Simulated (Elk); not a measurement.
## Band structure of CoSi$_{2}$

```yaml
crystal:
  lattice:
    - [0.00000, 2.65642, 2.65642]
    - [2.65642, 0.00000, 2.65642]
    - [2.65642, 2.65642, 0.00000]
  atoms:
    - { symbol: Co, position: [0.00000, 0.00000, 0.00000] }
    - { symbol: Si, position: [0.75000, 0.75000, 0.75000] }
    - { symbol: Si, position: [0.25000, 0.25000, 0.25000] }
```

Atoms are numbered in the order listed.

Structure from Materials Project entry mp-2379 (possibly hypothetical), not relaxed further.

Spin polarisation is left out, and whether a magnetic state lies lower isn't shown here.

Method: Elk 11.2.3 with local patches, DFT, PBE, all-electron APW+lo, Dirac cores, scalar-relativistic bands.

Sampling and basis: a Γ-centred 11×11×11 k mesh, Fermi–Dirac smearing of 0.0272 eV, R·Kmax = 8 on the mean sphere radius, lmax = 10, no spin polarisation; Elk's stock basis has no local orbital for empty d or f shells, so empty levels can lie too high; no run of a second program bears this one out, and levels, gaps and moments can depend on Elk's basis and start.

Points in fractions of the reciprocal vectors of this cell: Γ (0, 0, 0), X (0.5, 0, 0.5), U (0.625, 0.25, 0.625), K (0.375, 0.375, 0.75), L (0.5, 0.5, 0.5), W (0.5, 0.25, 0.75). The path joins them by straight lines in the order Γ–X–U–K–Γ–L–W–X; legs that retrace an earlier one aren't tabulated. Energies are in eV from the Fermi level.

Question: Is there a gap?

Answer: none: with an odd electron count and no spin polarisation the bands can't all be full, a metal in this set-up (spin order or a larger cell could open a gap).

Question: List the levels between -14 and 8 eV at the symmetry points.

Answer: 
Γ: -13.35, -4.20 (×3), -1.98 (×2), 0.97, 3.52 (×3), 3.54 (×3), 5.77 (×3)
X: -9.17, -7.37, -6.53, -3.76 (×2), -2.01 (×2), -1.99, -1.38, 1.70, 2.99
U: -8.68, -8.19, -6.75, -3.96, -3.53, -2.30, -1.82, -1.27, -1.00, 2.07, 5.12, 6.05, 7.83
K: -8.68, -8.19, -6.75, -3.96, -3.53, -2.30, -1.82, -1.27, -1.00, 2.07, 5.12, 6.05, 7.83
L: -9.97, -9.40, -3.71 (×2), -2.23, -1.68 (×2), -0.50 (×2), 2.77, 3.52 (×2), 4.57
W: -8.22 (×2), -6.24, -6.11, -2.37 (×2), -2.01, -1.50, -0.70, 3.77 (×2), 6.00, 6.88

Time and hardware: the Elk run behind this (3 atoms in its input) took 73 s of wall time on one thread (processor not recorded).
